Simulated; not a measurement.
# Calculated gradients around a point defect for PbSe with iodine replacing Se

Defect: iodine replacing Se, cell charge +1, 54 atoms; a supercell of PbSe (rock salt type, Fm-3m) built from a COD entry, with the ions relaxed around the defect (PBE).

Space group Fm-3m (No. 225); a = 18.3639 Å.

```
site  Wyckoff  site symmetry       x       y       z
 Pb1      32f            .3m  0.3331  0.8331  0.8331
 Pb2      24e           4m.m  0.5000  0.0000  0.8222
 Pb6      48h           m.m2  0.8322  0.1678  0.0000
Pb27       4a           m-3m  0.0000  0.5000  0.5000
   I       4b           m-3m  0.5000  0.0000  0.0000
Se29      48i           m.m2  0.6661  0.1661  0.0000
Se32      32f            .3m  0.8336  0.1664  0.1664
Se42      24e           4m.m  0.0000  0.5000  0.3364
```

One atom of each set is listed; the run and its k-mesh use a cell of 54 atoms with edges of 12.99, 12.99, 12.99 Å.

The numbers come from a DFT calculation (PBE, plane waves and PAW, scalar-relativistic, 420 eV cutoff, Γ-centred 2×2×2 k-points, Fermi–Dirac smearing 0.01 eV, cell charge +1).

Conventions: |V_zz| ≥ |V_yy| ≥ |V_xx|, η = (V_xx − V_yy)/V_zz, C_Q = eQV_zz/h.

Moments used: Q(127I) = -688.2 mb. A dash for C_Q marks nuclei without such a moment.

Q: What gradients do the nuclei at and around the defect feel?

A: The run is not spin-polarised.

```tsv
site	atoms alike	distance (Å)	to the next image (Å)	V_zz (10²¹ V/m²)	η	C_Q (MHz)
I	1	0.00	12.99	0.00	–	0
Pb2	6	3.27	10.92	-0.17	0.00	–
Se29	12	4.31	8.67	2.45	0.22	–
Pb1	8	5.31	9.18	0.092	0.00	–
Se42	6	6.18	9.66	3.20	0.00	–
Pb6	12	6.83	6.83	-1.60	0.09	–
Se32	8	7.50	7.50	-0.52	0.00	–
Pb27	1	9.18	9.18	0.00	–	–
```

In the pure host every site is cubic and has no gradient, so all of these come from the defect and its images.

The impurity has 6 Pb at 3.27 Å.

The defect repeats with the cell of 54 atoms, so it feels its images. Pb6, Se32 and Pb27 lie about as near to a second image as to the first, so V_zz and η there (zeros too) aren't those beside a lone defect. The relaxation keeps the site symmetry m-3m of the start, so the impurity can't leave its site; a start off the site could end lower. A uniform background compensates the cell's charge. Spin–orbit coupling is left out, which by the program's warning shifts gradients at and beside heavy atoms such as Pb by some per cent, and by up to a factor of two. With a gap of 0.3 eV on this mesh, small gradients can still move by 0.1 × 10²¹ V/m² or more as the k-mesh gets denser.

Cost: a run of the calculation behind this (54 atoms in its input) took 6.9 min of wall time on 4 threads of Arm Neoverse N1, with a peak memory of 7.8 GiB. The command was `dft run input.yaml --threads 4 --pin off --max-ram 10240MiB --backend cpu --events-out ev --progress --plain --runs-dir out`. The machine was shared, so the time is rough. The program was a development build.
